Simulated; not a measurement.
Candidates for a gate dielectric

Plane-wave DFT, PBEsol, scalar-relativistic PAW potentials, cutoff 420 eV, no spin-orbit coupling; no spin polarisation. Relaxed crystals; ε∞, Born charges and zone-centre modes by linear response, the static permittivity ε0 as ε∞ plus the sum over polar modes (harmonic, 0 K, means of the diagonal; stability checked at Γ only), gaps on the k mesh. A strong mode gives over 5 % of ε0 − ε∞.

| crystal | k mesh | gap (eV) | ε∞ | largest Born charge (e) | lowest strong polar mode (cm⁻¹) | ε0 |
| --- | --- | --- | --- | --- | --- | --- |
| YOF (R-3m) | 6×6×6 | 4.96 | 3.48 | 3.69 | 227 | 13.0 |
| HfO₂ (Fm-3m) | 8×8×8 | 3.69 | 5.38 | 5.56 | 236 | 36.8 |
| CaF₂ (Fm-3m) | 8×8×8 | 7.25 | 2.32 | 2.38 | 249 | 8.1 |
| BN (F-43m) | 12×12×12 | 4.30 | 4.63 | 1.90 | 1047 | 6.9 |
| Ta₂O₅ (C2/c) | 6×6×4 | 3.18 | 5.66 | 7.21 | 194 | 32.5 |

The lattice part ε0 − ε∞ is a sum over polar modes of terms that go as (mode charge)²/(Mω² V), with M the moving mass and V the cell volume. Mω² is the mode's spring constant, so weak springs, large Born charges and dense packing raise it. It is largest in HfO₂ (Fm-3m) (31.4), although Ta₂O₅ (C2/c) has the lowest strong polar mode: frequency alone doesn't decide, since heavy atoms lower it without weakening the springs, and small charges or a roomy cell weaken the response.

Q: How thick may each film be at an equivalent oxide thickness of 1 nm, and which holds back direct tunnelling best?

A: A film of permittivity κ = ε0 and thickness t has the capacitance of SiO₂ (κ = 3.9) of thickness t × 3.9/κ, so t = κ/3.9 nm: YOF (R-3m) 3.3 nm, HfO₂ (Fm-3m) 9.4 nm, CaF₂ (Fm-3m) 2.1 nm, BN (F-43m) 1.8 nm, Ta₂O₅ (C2/c) 8.3 nm. The tunnelling current falls as exp(−2t√(2m*Φ)/ħ), so at fixed capacitance the exponent goes as κ√(m*Φ). Band offsets and tunnelling masses weren't computed; with a barrier in proportion to the gap and equal masses the measure is κ√E_g: HfO₂ (Fm-3m) 71, Ta₂O₅ (C2/c) 58, YOF (R-3m) 29, CaF₂ (Fm-3m) 22, BN (F-43m) 14. By it HfO₂ (Fm-3m) leads, with the highest κ too. A real choice also needs offsets of over 1 eV to both bands of the channel, stability against it, and few traps; Kohn–Sham gaps are too small and ε∞ somewhat too large, and films are often amorphous or of another phase. Values over 25 (HfO₂ (Fm-3m), Ta₂O₅ (C2/c)) rest on soft modes, whose harmonic frequency hangs on volume and functional, and can be off by tens of per cent or more; films over some 5 nm leak through traps and over the barrier rather than by direct tunnelling, and let the drain field fringe into a short channel. Cubic ZrO₂ and HfO₂ are high-temperature phases, unstable at the zone boundary at 0 K; the monoclinic phase has about half the permittivity.

Cost: about 93 core-minutes for the runs cited, on Arm Neoverse V1, Intel Xeon Processor @ 2.50GHz (Skylake/Cascade Lake) (shared hosts).